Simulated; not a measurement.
**Polymorphs of Sr₂NCl**

All numbers below come from DFT PBEsol, scalar-relativistic, plane waves, PAW. Settings: cutoff 420 eV, Γ-centred meshes no coarser than 0.19 Å⁻¹ for metals and 0.3 Å⁻¹ for insulators (2π included), Gaussian smearing.

These are static lattice energies at zero pressure. Larger cells and other orderings weren't all tried, so the list isn't exhaustive. No run is spin-polarised.

```json
{"#": "1", "started from": "database cell", "space group": "R-3m (No. 166)", "atoms": "4", "V (Å³/atom)": "22.4", "ΔE (meV/atom)": "0", "gap on mesh (eV)": "1.78"}
{"#": "2", "started from": "chalcopyrite type, changed", "space group": "I-42d (No. 122)", "atoms": "8", "V (Å³/atom)": "25.8", "ΔE (meV/atom)": "198", "gap on mesh (eV)": "0.71"}
{"#": "3", "started from": "sites of a reported LaBi2Au cell, changed", "space group": "P4/nmm (No. 129)", "atoms": "8", "V (Å³/atom)": "25.3", "ΔE (meV/atom)": "583", "gap on mesh (eV)": "0.28"}
```

The lowest structure: Space group R-3m (No. 166), trigonal, a = 3.848 Å, c = 20.921 Å. Sr is coordinated by 3 N at 2.59 Å (next Cl at 3.09 Å); N has 6 Sr at 2.59 Å; around Cl lie 6 Sr at 3.09 Å. Its energy against the elements is -1.524 eV/atom. Energies over the elements count from the lowest elemental structures computed at the same level (Cl₂, N₂ as molecules), with no empirical corrections.

```
Sr N Cl
1.0
     1.92377    1.11069    6.97381
    -1.92377    1.11069    6.97381
     0.00000   -2.22138    6.97381
Sr N Cl
2 1 1
Direct
  0.23051 0.23051 0.23051
  0.76949 0.76949 0.76949
  0.50000 0.50000 0.50000
  0.00000 0.00000 0.00000
```

The second: Space group I-42d (No. 122), tetragonal, a = 6.935 Å, c = 8.582 Å. Sr is coordinated by 2 N at 2.40 Å; N is coordinated by 4 Sr at 2.40 Å; around Cl lie 4 Sr at 3.00 Å.

Time and hardware: 10 of the runs behind this took 0.98 to 89 s of wall time each (median 24 s), on 1 to 4 threads of Arm Neoverse V2 or Intel Xeon 6975P-C (Granite Rapids), where recorded. Of these: PBEsol relaxation (2 runs, 2 atoms), 22 to 24 s each on one thread; PBEsol cell relaxation (5 runs), 23 to 89 s each on 1 to 2 threads. The times give a sense of scale, and aren't a controlled comparison. Some hosts were shared with other jobs. The program was a development build.
